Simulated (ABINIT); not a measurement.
CsO2:

```
CELL_PARAMETERS angstrom
-2.23850 2.23850 3.67500
2.23850 -2.23850 3.67500
2.23850 2.23850 -3.67500
ATOMIC_POSITIONS crystal
Cs 0.00000 0.00000 0.00000
O 0.58110 0.58110 0.00000
O 0.41890 0.41890 0.00000
```

* Program: ABINIT 10.8.3 (patched build)
* Task: single point
* Functional: PBE
* Potentials or basis: JTH PAW PBE v2.0
* Cutoff: 626 eV
* k mesh: 8 × 8 × 8
* Occupations: fermi-dirac, width 0.05 eV
* Spin: no spin polarisation

On this cell: pressure 7.4 GPa; largest force 9.471 eV/Å; band gap on the k mesh none (metal or under the smearing width).

The same run follows on a disturbed copy (atoms moved at random, drawn with an rms of 0.05 Å):

```
CELL_PARAMETERS angstrom
-2.23850 2.23850 3.67500
2.23850 -2.23850 3.67500
2.23850 2.23850 -3.67500
ATOMIC_POSITIONS crystal
Cs 0.99285 0.01039 0.00210
O 0.57888 0.58809 0.01116
O 0.41768 0.41028 0.00182
```

Question: What changes?

Answer: The energy (extrapolated to zero smearing) moves by -57.4 meV/atom; pressure 6.0 GPa; largest force 7.594 eV/Å; band gap on the k mesh none (metal or under the smearing width).

Forces in eV/Å, atoms in the order of the input:
```
Cs  -0.031  0.055 -0.043
O    0.322 -0.112  7.587
O   -0.292  0.058 -7.543
```

Stress tensor (GPa, compression positive):
```
-0.31 -0.04  0.90
-0.04 -0.35 -0.25
 0.90 -0.25 18.66
```

Caveats: the atomic spheres overlap; an odd number of electrons without spin polarisation forces a metal; a magnetic or distorted state may lie lower.

Of two timed runs behind this (PBE single point; inputs of 3 atoms), the shorter needed 75 s of wall time and the longer 6.1 min, on one thread of Arm Neoverse V2. Launch command: `abinit run.abi > log 2>&1`. The hosts were shared with other jobs.
